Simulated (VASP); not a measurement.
Crystal: AlPt3.

```
Al Pt
1.0
     3.91933    0.00000    0.00000
     0.00000    3.91933    0.00000
     0.00000    0.00000    3.91933
Al Pt
1 3
Direct
  0.00000 0.00000 0.00000
  0.00000 0.50000 0.50000
  0.50000 0.50000 0.00000
  0.50000 0.00000 0.50000
```

The cell comes from a database or a generator and needn't be the stable form of this composition.

* Program: VASP 6.6.1
* Task: relaxation of cell and atoms
* Functional: LDA
* Potentials or basis: VASP PAW LDA potentials, release 64 (Al, Pt)
* Cutoff: 600 eV
* k mesh: 12 × 12 × 12
* Occupations: gaussian, width 0.1 eV
* Spin: no spin polarisation

At the start: pressure -12.0 GPa; volume 15.05 Å³/atom.

Question: Where does the relaxation end?

Answer: Over 7 steps the energy falls by 29.5 meV/atom and the volume is 14.30 Å³/atom (-5.0 %); space group Pm-3m (No. 221, to 0.05 Å).

The path:
```tsv
step	energy change (eV)	largest force (eV/Å)	pressure (GPa)	volume (Å³)
1	0.0000	0.0000	-11.95	60.21
2	0.6066	0.0000	41.67	50.94
3	-0.1177	0.0000	-0.54	57.33
4	-0.1179	0.0000	-0.10	57.23
5	-0.1179	0.0000	0.18	57.17
6	-0.1179	0.0000	-0.34	57.29
7	-0.1179	0.0000	0.00	57.21
```

Final structure:
```cif
data_structure
_symmetry_space_group_name_H-M 'P 1'
_symmetry_Int_Tables_number 1
_cell_length_a 3.8533
_cell_length_b 3.8533
_cell_length_c 3.8533
_cell_angle_alpha 90.000
_cell_angle_beta 90.000
_cell_angle_gamma 90.000
_cell_volume 57.21
loop_
_atom_site_label
_atom_site_type_symbol
_atom_site_fract_x
_atom_site_fract_y
_atom_site_fract_z
_atom_site_occupancy
Al1 Al 0.00000 0.00000 0.00000 1
Pt1 Pt 0.00000 0.50000 0.50000 1
Pt2 Pt 0.50000 0.50000 0.00000 1
Pt3 Pt 0.50000 0.00000 0.50000 1
```

Timing: the LDA cell relaxation behind this (4 atoms in its input) took 2.1 min of wall time on one MPI rank of Intel Xeon 6975P-C (Granite Rapids). Command: `mpirun -np 1 vasp_std > vasp.out`. The host was shared with other jobs, which can slow a run.
